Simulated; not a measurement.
Here is a calculation.

input.yaml

```yaml
crystal:
  lattice:
    - [0.0, 2.8405, 2.8405]
    - [2.8405, 0.0, 2.8405]
    - [2.8405, 2.8405, 0.0]
  atoms:
    - { symbol: Sn, position: [0.0, 0.0, 0.0] }
    - { symbol: As, position: [0.5, 0.5, 0.5] }
kpoints:
  mp_grid: { grid: [8, 8, 8] }
  band_path:
    path:
      - [0.0, 0.0, 0.0]
      - [0.5, 0.0, 0.5]
      - [0.5, 0.25, 0.75]
      - [0.375, 0.375, 0.75]
      - [0.0, 0.0, 0.0]
      - [0.5, 0.5, 0.5]
      - [0.625, 0.25, 0.625]
      - [0.5, 0.25, 0.75]
    npoints: 8
scf:
  occupations: { method: fermi_dirac, width: 0.05 }
hamiltonian:
  xc: pbesol
  pseudopotentials: { kind: all_electron, datasets: crystal }
output:
  forces: true
  stress: true
  eigenvalues: true
```

Potentials or basis: all-electron PAW datasets made for the crystal.

Launch:

```sh
$ dft run input.yaml --threads 1 --pin off --max-ram 3072MiB --backend cpu --events-out ev --progress --plain --runs-dir out
```

What does it give for the pressure?

1.4 GPa.

Predict the band gap along the path.

none (metal or under the smearing width).

Levels at the corners of the path, in eV from the Fermi level:
```
point  band 8  band 9  band 10  band 11  band 12  band 13
    Γ   -1.02   -1.02    -1.02     5.66     5.66     5.66
    X   -5.44   -3.30    -3.30     2.72     7.79     7.79
    W   -4.87   -4.87     1.05     2.30     6.06     6.06
    K   -5.36   -2.65    -1.74     4.61     5.23     6.35
    Γ   -1.02   -1.02    -1.02     5.66     5.66     5.66
    L   -0.53   -0.53     0.95     1.44     1.44     2.58
    U   -5.36   -2.65    -1.74     4.61     5.23     6.35
    W   -4.87   -4.87     1.05     2.30     6.06     6.06
```

Caveat: spin-orbit coupling is left out, which moves the levels of the heavy elements.

Timing: the PBEsol band structure behind this (2 atoms in its input) took 8.1 s of wall time on one thread of Arm Neoverse V2, with a peak memory of 0.43 GiB. The host was shared, so the time is rough. The program was a development build.
